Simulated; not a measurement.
# How much do the gradients of NaCaVO4 depend on the method?

Cell: an entry of the Crystallography Open Database (COD) whose atoms were relaxed with PBE, the cell held.

Space group Cmcm (No. 63); a = 5.8600, b = 9.2550, c = 7.1240 Å.

```csv
site,Wyckoff,site symmetry,x,y,z
Na,4b,2/m..,0.5000,0.0000,0.0000
Ca,4c,m2m,0.5000,0.6813,0.2500
V,4c,m2m,0.5000,0.3561,0.2500
O7,8f,m..,0.5000,0.7511,0.5547
O11,8g,..m,0.7692,0.9714,0.2500
```

One atom of each set is listed; the run and its k-mesh use a cell of 14 atoms with edges of 5.48, 5.48, 7.12 Å.

First run. Computed with an electronic-structure code: DFT, PBE, plane waves and PAW, scalar-relativistic, 420 eV cutoff, Γ-centred 4×4×3 k-points, Fermi–Dirac smearing 0.02 eV.

```tsv
site	V_zz (10²¹ V/m²)	η
Na	-0.46	0.64
Ca	-5.02	0.61
V	2.15	0.23
O7	-1.22	0.88
O11	-1.68	0.74
```

Second run. The same atoms and settings, except that the functional is r2SCAN and the cutoff is 500 eV.

(1) Given the first result, estimate the second.

## Answers

(1) 

```json
{"site": "Na", "V_zz": "-0.48", "η": "0.66", "change of V_zz": "-0.02"}
{"site": "Ca", "V_zz": "-5.21", "η": "0.63", "change of V_zz": "-0.19"}
{"site": "V", "V_zz": "2.20", "η": "0.24", "change of V_zz": "+0.05"}
{"site": "O7", "V_zz": "1.38", "η": "0.98", "change of V_zz": "–"}
{"site": "O11", "V_zz": "-1.72", "η": "0.71", "change of V_zz": "-0.04"}
```

The largest change of V_zz along a kept axis is on Ca, from -5.02 to -5.21. In per cent, |V_zz| changes by +4 on Ca, +2 on V, +2 on O (all sites that start above 0.5, bar those whose gradient vanishes or changes sign or whose main axis turns by over 40°). On O7 the largest principal value lies along another axis in the second run, so the two V_zz can't be compared directly.

The database positions were far from equilibrium, so the relaxed structure may not be the compound's real one.
For the second run: The largest force is 0.4 eV/Å, so the atoms aren't at the calculated equilibrium and relaxing them would move these values.

Time and hardware: of two timed runs behind this (inputs of 14 atoms), the shorter took 33 s of wall time and the longer 60 s, on one thread of Intel Xeon Platinum 8488C (Sapphire Rapids). Launch command: `dft run input.yaml --threads 1 --pin off --max-ram 2560MiB --backend cpu --events-out ev --progress --plain --runs-dir out`. The hosts were shared, and the program was a development build.
